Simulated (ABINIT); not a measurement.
The system is CaSi2.

```
Ca Si
1.0
     1.91913    1.10801    5.27851
    -1.91913    1.10801    5.27851
     0.00000   -2.21602    5.27851
Ca Si
1 2
Direct
  0.00000 0.00000 0.00000
  0.19684 0.19684 0.19684
  0.80316 0.80316 0.80316
```

The cell is a database's computed one.

Base run:

| Quantity | Value |
| --- | --- |
| Program | ABINIT 10.8.3 (patched build) |
| Functional | rPW86PBE |
| Potentials or basis | JTH PAW PBE v2.0 |
| Cutoff | 517 eV |
| k mesh | 8 × 8 × 8 |
| Occupations | fermi-dirac, width 0.05 eV |
| Spin | no spin polarisation |

Its results: band gap on the k mesh none (metal or under the smearing width); pressure 1.7 GPa; largest force 0.168 eV/Å.

Task: The run is repeated on the same cell with these changes: functional from rPW86PBE to PW91. What comes out?

Result: Band gap on the k mesh none (metal or under the smearing width); pressure 0.1 GPa; largest force 0.106 eV/Å.

Caveats: the PAW data sets were made with another functional, which shifts forces and pressure a little.

Wall-clock times with 3 atoms in the input: PW91 band structure, 3.2 min; rPW86PBE band structure, 4 min. They ran on one thread of Arm Neoverse V2. Launch command: `abinit run.abi > log 2>&1`. The times give a sense of scale, and aren't a controlled comparison. The hosts were shared, so the times are rough.
